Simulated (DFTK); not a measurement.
# Ce in DFTK: convergence with k mesh

The system is Ce.

```
Ce
1.0
     3.32890    0.00000    0.00000
    -1.05051    3.12765    0.00000
    -1.09291   -1.60470    2.81941
Ce
1
Direct
  0.95752 0.03430 0.99417
```

The cell isn't the ideal one: cell strained at random.

- Program: DFTK 0.8.2
- Task: convergence study
- Functional: LDA
- Potentials or basis: PseudoDojo 0.4 nc-sr-04-3plus (PBE, 4f in the core)
- Cutoff: 653 eV
- k mesh: 2 × 2 × 2
- Occupations: fermi-dirac, width 0.05 eV
- Spin: no spin polarisation

These are the settings of the first run; the series varies k mesh, with any setting tied to it.

Hardware: 1 thread of AMD EPYC 9R45 96-Core Processor (Zen 5), on a shared host.

```tsv
k mesh	energy less the tightest run, at zero smearing (meV/atom)	SCF cycles
2 × 2 × 2	-2734.58	8
3 × 3 × 3	-512.62	9
4 × 4 × 4	7.71	9
6 × 6 × 6	7.13	9
8 × 8 × 8	-9.35	9
9 × 9 × 9	-6.83	9
11 × 11 × 11	0.00	9
```

Not settled before the last step: the energy (to 1 meV/atom). Meshes of other sizes hit other points, so gaps and Fermi surfaces needn't settle smoothly. The tightest run that finished is the yardstick and may itself not be fully converged.

Caveat, for the tightest run too: the 4f electrons are frozen in the core as for a trivalent ion, so they carry no moment and show no levels. Spin-orbit coupling is left out, which matters for the levels of Ce.

Time and hardware: 7 timed runs behind this took 2.4 s to 3.1 min of wall time each (median 38 s), on one thread of AMD EPYC 9R45 (Zen 5). Launch command: `julia --threads=1 run.jl`. The machines were shared with other jobs, which can slow a run.
